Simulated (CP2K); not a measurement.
**CoO under changes of volume**

One of the cells (9.684 Å³/atom); the others are scaled copies at fixed shape and fractional positions:

```
CELL_PARAMETERS angstrom
3.01440 0.00000 0.00000
1.50720 2.61054 0.00000
1.50720 0.87018 2.46124
ATOMIC_POSITIONS crystal
Co 0.00000 0.00000 0.00000
O 0.50000 0.50000 0.50000
```

```yaml
Program: CP2K 2026.2
Functional: LDA
Potentials_or_basis: GTH_POTENTIALS Co GTH-PADE-q17, O GTH-PADE-q6; TZVP-MOLOPT-PBE-GTH basis
Density_cutoff: 11565 eV
k_mesh: 11 × 11 × 11
Occupations: fermi-dirac, width 0.1 eV
Spin: collinear spin, ferromagnetic start
Starting_moments: "[2.0, 0.0] μB"
```

```csv
volume (Å³/atom),energy over the lowest point (meV/atom),pressure (GPa),moment (μB per cell)
9.103,0.00,-8.0,2.92
9.297,11.93,-11.8,2.95
9.490,28.45,-15.3,2.97
9.684,?,?,?
9.878,73.59,-21.4,2.99
10.071,101.37,-23.9,2.99
10.265,132.11,-26.2,2.99
```

Problem. What does the run at 9.684 Å³/atom give?

Solution. Energy over the lowest point 49.14 meV/atom; pressure -18.5 GPa; moment 2.98 μB per cell.

Worked out: A Birch-Murnaghan fit of order 3 (a polynomial in V^(-2/3)) to the other rows has no minimum within the range. It gives 49.17 meV/atom at 9.684 Å³/atom, against the run's 49.14, and -dE/dV = -18.7 GPa, against -18.5. A parabola through the other rows of the moment, of slope 0.0572 μB per Å³/atom there, gives 2.98 μB, against the run's 2.98.

Energies are extrapolated to zero smearing.

Caveats: the basis of atomic orbitals isn't converged, which shifts pressures, moduli and gaps; a cell with one magnetic atom can't hold antiferromagnetic order, which such compounds often take.

Time and hardware: 7 timed runs behind this (LDA single point; inputs of 2 atoms) took 2.2 to 6.8 min of wall time each (median 2.7 min), on 2 threads of Intel Xeon Platinum 8488C (Sapphire Rapids). Launch command: `OMP_NUM_THREADS=2 cp2k.psmp -i coo_eos.inp -o coo_eos.out`. The hosts were shared, so the times are rough.
